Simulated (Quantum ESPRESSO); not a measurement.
Input of a Quantum ESPRESSO 7.5 run:

Contents of pw.in:

```
&CONTROL
  calculation = 'scf'
  prefix = 'pwscf'
  outdir = './tmp'
  pseudo_dir = './pseudo'
  tprnfor = .true.
  tstress = .true.
  disk_io = 'low'
/
&SYSTEM
  ibrav = 0
  A = 4.16811065
  nat = 4
  ntyp = 2
  ecutwfc = 70
  nbnd = 26
  occupations = 'smearing'
  smearing = 'fd'
  degauss = 0.00367493
/
&ELECTRONS
  conv_thr = 8d-10
  electron_maxstep = 120
  mixing_beta = 0.5
/
ATOMIC_SPECIES
In   114.8180 In.upf
P     30.9738 P.upf
CELL_PARAMETERS alat
   1.0000000008    0.0000000000    0.0000000000
  -0.5000000004    0.8660254045    0.0000000000
   0.0000000000    0.0000000000    1.6410289084
ATOMIC_POSITIONS alat
In     0.0000000000    0.5773502697    0.0003220519
In     0.5000000004    0.2886751348    0.8208365061
P      0.0000000000    0.5773502697    0.6150654298
P      0.5000000004    0.2886751348    1.4355798839
K_POINTS automatic
7 7 4 0 0 0
```

pp_density.in

```
&INPUTPP
  prefix = 'pwscf'
  outdir = './tmp'
  filplot = 'density.dat'
  plot_num = 0
/
&PLOT
  nfile = 1
  filepp(1) = 'density.dat'
  iflag = 3
  output_format = 6
  fileout = 'density.cube'
/
```

pp_potential.in

```
&INPUTPP
  prefix = 'pwscf'
  outdir = './tmp'
  filplot = 'potential.dat'
  plot_num = 11
/
&PLOT
  nfile = 1
  filepp(1) = 'potential.dat'
  iflag = 3
  output_format = 6
  fileout = 'potential.cube'
/
```

The input pp_elf.in:

```
&INPUTPP
  prefix = 'pwscf'
  outdir = './tmp'
  filplot = 'elf.dat'
  plot_num = 8
/
&PLOT
  nfile = 1
  filepp(1) = 'elf.dat'
  iflag = 3
  output_format = 6
  fileout = 'elf.cube'
/
```

Contents of bands.in:

```
&CONTROL
  calculation = 'bands'
  prefix = 'pwscf'
  outdir = './tmp'
  pseudo_dir = './pseudo'
  disk_io = 'low'
  verbosity = 'high'
/
&SYSTEM
  ibrav = 0
  A = 4.16811065
  nat = 4
  ntyp = 2
  ecutwfc = 70
  nbnd = 26
  occupations = 'smearing'
  smearing = 'fd'
  degauss = 0.00367493
/
&ELECTRONS
  conv_thr = 1d-08
  electron_maxstep = 120
  mixing_beta = 0.5
  diago_full_acc = .true.
/
ATOMIC_SPECIES
In   114.8180 In.upf
P     30.9738 P.upf
CELL_PARAMETERS alat
   1.0000000008    0.0000000000    0.0000000000
  -0.5000000004    0.8660254045    0.0000000000
   0.0000000000    0.0000000000    1.6410289084
ATOMIC_POSITIONS alat
In     0.0000000000    0.5773502697    0.0003220519
In     0.5000000004    0.2886751348    0.8208365061
P      0.0000000000    0.5773502697    0.6150654298
P      0.5000000004    0.2886751348    1.4355798839
K_POINTS crystal
60
 0.0000000000  0.0000000000  0.0000000000 1
 0.0625000000  0.0000000000  0.0000000000 1
 0.1250000000  0.0000000000  0.0000000000 1
 0.1875000000  0.0000000000  0.0000000000 1
 0.2500000000  0.0000000000  0.0000000000 1
 0.3125000000  0.0000000000  0.0000000000 1
 0.3750000000  0.0000000000  0.0000000000 1
 0.4375000000  0.0000000000  0.0000000000 1
 0.5000000000  0.0000000000  0.0000000000 1
 0.4583333333  0.0833333333  0.0000000000 1
 0.4166666667  0.1666666667  0.0000000000 1
 0.3750000000  0.2500000000  0.0000000000 1
 0.3333333333  0.3333333333  0.0000000000 1
 0.2962962963  0.2962962963  0.0000000000 1
 0.2592592593  0.2592592593  0.0000000000 1
 0.2222222222  0.2222222222  0.0000000000 1
 0.1851851852  0.1851851852  0.0000000000 1
 0.1481481481  0.1481481481  0.0000000000 1
 0.1111111111  0.1111111111  0.0000000000 1
 0.0740740741  0.0740740741  0.0000000000 1
 0.0370370370  0.0370370370  0.0000000000 1
 0.0000000000  0.0000000000  0.0000000000 1
 0.0000000000  0.0000000000  0.1250000000 1
 0.0000000000  0.0000000000  0.2500000000 1
 0.0000000000  0.0000000000  0.3750000000 1
 0.0000000000  0.0000000000  0.5000000000 1
 0.0625000000  0.0000000000  0.5000000000 1
 0.1250000000  0.0000000000  0.5000000000 1
 0.1875000000  0.0000000000  0.5000000000 1
 0.2500000000  0.0000000000  0.5000000000 1
 0.3125000000  0.0000000000  0.5000000000 1
 0.3750000000  0.0000000000  0.5000000000 1
 0.4375000000  0.0000000000  0.5000000000 1
 0.5000000000  0.0000000000  0.5000000000 1
 0.4666666667  0.0666666667  0.5000000000 1
 0.4333333333  0.1333333333  0.5000000000 1
 0.4000000000  0.2000000000  0.5000000000 1
 0.3666666667  0.2666666667  0.5000000000 1
 0.3333333333  0.3333333333  0.5000000000 1
 0.3000000000  0.3000000000  0.5000000000 1
 0.2666666667  0.2666666667  0.5000000000 1
 0.2333333333  0.2333333333  0.5000000000 1
 0.2000000000  0.2000000000  0.5000000000 1
 0.1666666667  0.1666666667  0.5000000000 1
 0.1333333333  0.1333333333  0.5000000000 1
 0.1000000000  0.1000000000  0.5000000000 1
 0.0666666667  0.0666666667  0.5000000000 1
 0.0333333333  0.0333333333  0.5000000000 1
 0.0000000000  0.0000000000  0.5000000000 1
 0.5000000000  0.0000000000  0.5000000000 1
 0.5000000000  0.0000000000  0.3750000000 1
 0.5000000000  0.0000000000  0.2500000000 1
 0.5000000000  0.0000000000  0.1250000000 1
 0.5000000000  0.0000000000  0.0000000000 1
 0.3333333333  0.3333333333  0.0000000000 1
 0.3333333333  0.3333333333  0.1000000000 1
 0.3333333333  0.3333333333  0.2000000000 1
 0.3333333333  0.3333333333  0.3000000000 1
 0.3333333333  0.3333333333  0.4000000000 1
 0.3333333333  0.3333333333  0.5000000000 1
```

Potentials or basis: PseudoDojo 0.4.1 SR LDA standard.

The run is started by

```console
$ OMP_NUM_THREADS=1 pw.x -in pw.in > pw.out
$ OMP_NUM_THREADS=1 pp.x -in pp_density.in > pp_density.out
$ OMP_NUM_THREADS=1 pp.x -in pp_potential.in > pp_potential.out
$ OMP_NUM_THREADS=1 pp.x -in pp_elf.in > pp_elf.out
$ OMP_NUM_THREADS=1 pw.x -in bands.in > bands.out
```

Question: What does it give for the largest force?

Answer: 0.005 eV/Å.

Question: What does it give for the band gap on the k mesh?

Answer: 0.42 eV, direct.

Levels at the corners of the path, in eV from the valence-band top:
| point | band 15 | band 16 | band 17 | band 18 | band 19 | band 20 | band 21 | band 22 |
| --- | --- | --- | --- | --- | --- | --- | --- | --- |
| Γ | -1.02 | -0.11 | 0.00 | 0.00 | 0.42 | 1.01 | 3.82 | 3.82 |
| M | -3.48 | -2.31 | -1.96 | -1.00 | 1.70 | 2.35 | 3.55 | 4.66 |
| K | -3.88 | -2.54 | -2.54 | -2.31 | 2.47 | 4.12 | 4.12 | 6.14 |
| Γ | -1.02 | -0.11 | 0.00 | 0.00 | 0.42 | 1.01 | 3.82 | 3.82 |
| A | -0.56 | -0.56 | -0.56 | -0.56 | 1.58 | 1.58 | 4.43 | 4.43 |
| L | -1.81 | -1.81 | -1.75 | -1.75 | 1.59 | 1.59 | 3.18 | 3.18 |
| H | -3.23 | -3.23 | -1.45 | -1.45 | 2.37 | 2.37 | 4.53 | 4.53 |
| A | -0.56 | -0.56 | -0.56 | -0.56 | 1.58 | 1.58 | 4.43 | 4.43 |
| L | -1.81 | -1.81 | -1.75 | -1.75 | 1.59 | 1.59 | 3.18 | 3.18 |
| M | -3.48 | -2.31 | -1.96 | -1.00 | 1.70 | 2.35 | 3.55 | 4.66 |
| K | -3.88 | -2.54 | -2.54 | -2.31 | 2.47 | 4.12 | 4.12 | 6.14 |
| H | -3.23 | -3.23 | -1.45 | -1.45 | 2.37 | 2.37 | 4.53 | 4.53 |

Caveat: spin-orbit coupling is left out, which moves the levels of the heavy elements. A hybrid or GW would open this gap; LDA tends to underestimate it.

Cost: the LDA band structure behind this (4 atoms in its input) took 4.5 min (wall time) on one thread of Arm Neoverse V1. The host was shared, so the time is rough.
